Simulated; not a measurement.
Theory: DFT PBE, scalar-relativistic, plane waves, PAW. All cells share a 420 eV cutoff and Γ-centred k meshes spaced about 0.3 Å⁻¹ or finer (0.25 for metals, 2π included). Collinear spin where magnetic atoms keep a moment.

A is a structure of Ti₂Ga₃ on record, a cell as deposited in COD. B is the lowest cell that a search over 20 trial structures found, relaxed at this level.

A. Space group P4/m (No. 83), tetragonal, a = 6.284 Å, c = 4.010 Å. Ti is surrounded by 9 Ga at 2.64–2.90 Å and 3 Ti at 2.87–2.96 Å; around Ga on a site of symmetry 4/m lie 4 Ga at 2.72 Å and 8 Ti at 2.90 Å; around Ga on a second site of symmetry 4/m lie 4 Ti at 2.64 Å and 8 Ga at 2.90 Å; Ga on a site of symmetry m is surrounded by 2 Ga at 2.71–2.72 Å, 6 Ti at 2.72–2.85 Å and 4 Ga at 2.90–2.95 Å.

B. Space group P4/m (No. 83), tetragonal, a = 6.300 Å, c = 4.000 Å. Around Ti lie 9 Ga at 2.66–2.88 Å and 3 Ti at 2.93–2.95 Å; around Ga on a site of symmetry 4/m lie 4 Ti at 2.66 Å and 8 Ga at 2.90 Å; Ga on a site of symmetry m is surrounded by 2 Ga at 2.65–2.74 Å, 6 Ti at 2.73–2.85 Å and 4 Ga at 2.90–2.98 Å; Ga on a second site of symmetry 4/m has 4 Ga at 2.74 Å and 8 Ti at 2.88 Å.

Question: Relax A in the same way. Is it the structure of B, and which is lower?

Answer: A relaxes into the same structure; its volume changes by 0.3 % to 15.87 Å³/atom. A ends with no moments, B has no moments. The two are level, and the search found it.

Some candidate types were left out of the draw beforehand, so a known form may be missing.

Of two of the runs behind this (PBE cell relaxation; inputs of 10 atoms), the shorter took 3.5 min of wall time and the longer 4.2 min, on one thread of Intel Xeon at 2.7 GHz. Launch command: `dft run input.yaml --threads 1 --pin off --max-ram 2560MiB --backend cpu --events-out ev --progress --plain --runs-dir out`. The hosts were shared, and the program was a development build.
